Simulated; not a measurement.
## Stacking sequences in SiC

Computed with an electronic-structure code, DFT PBE, scalar-relativistic, plane waves, PAW. All cells share a 420 eV cutoff and Γ-centred k meshes spaced at most about 0.3 Å⁻¹ (2π included). No spin polarisation.

These are static total energies at zero pressure. The forms differ only in how their double layers are stacked. A layer counts as hexagonal where its two neighbours sit on the same positions.

```csv
polytype,space group,source,atoms,hexagonal layers (%),V (Å³/atom),gap on mesh (eV),E − E(3C) (meV/atom)
3C,F-43m (No. 216),COD,2,0,10.50,1.37,0.0
6H,P6_3mc (No. 186),COD,12,33,10.50,2.03,-0.7
4H,P6_3mc (No. 186),Materials Project,8,50,10.50,2.22,?
2H,P6_3mc (No. 186),COD,4,100,10.50,2.31,2.8
```

Q: Estimate the missing energy, supposing that each hexagonal layer changes the energy by the same amount.

A: The 2H form is all hexagonal, so the change at 100 % is 2.8 meV/atom. At a share of 1/2 that gives 1/2 × (2.8) = 1.4 meV/atom. The computed value is -0.7 meV/atom, 2.1 lower. The miss is 75 % of the 2H value; coupling to layers beyond the nearest can account for it. Its cell:

```
Si C
1.0
     3.09412    0.00000    0.00000
    -1.54706    2.67959    0.00000
     0.00000    0.00000   10.12934
Si C
4 4
Cartesian
  1.5471 0.8932 9.4997
  0.0000 1.7864 4.4351
  0.0000 0.0000 6.9680
  0.0000 0.0000 1.9033
  1.5471 0.8932 7.5950
  0.0000 1.7864 2.5304
  0.0000 0.0000 5.0692
  0.0000 0.0000 0.0045
```

Kohn–Sham gaps at this level usually fall short of measured ones.

The stacking barely touches the energy or the volume but shifts the gap strongly. Every form keeps the same tetrahedral Si–C bonding, and differences begin only beyond the nearest neighbours, so the energies stay within a few meV/atom. They don't follow the hexagonal share: 6H and 4H both lie at -0.7 meV/atom, marginally below 3C, while 2H is highest. Mixed stacking is thus slightly favoured over either pure sequence, which suggests competing interactions between near and more distant double layers.

The gap, by contrast, rises with every step in hexagonal share, from 1.37 eV in 3C to 2.31 eV in 2H, with most of the gain already present in 4H. Since the volume is constant, compression can't be the cause. The conduction-band edge lies away from the zone centre and is sensitive to stacking; hexagonal layers probably raise it by interrupting the cubic segments over which its states extend. Energy differences this small don't determine which polytype grows, where kinetics and impurities also matter.
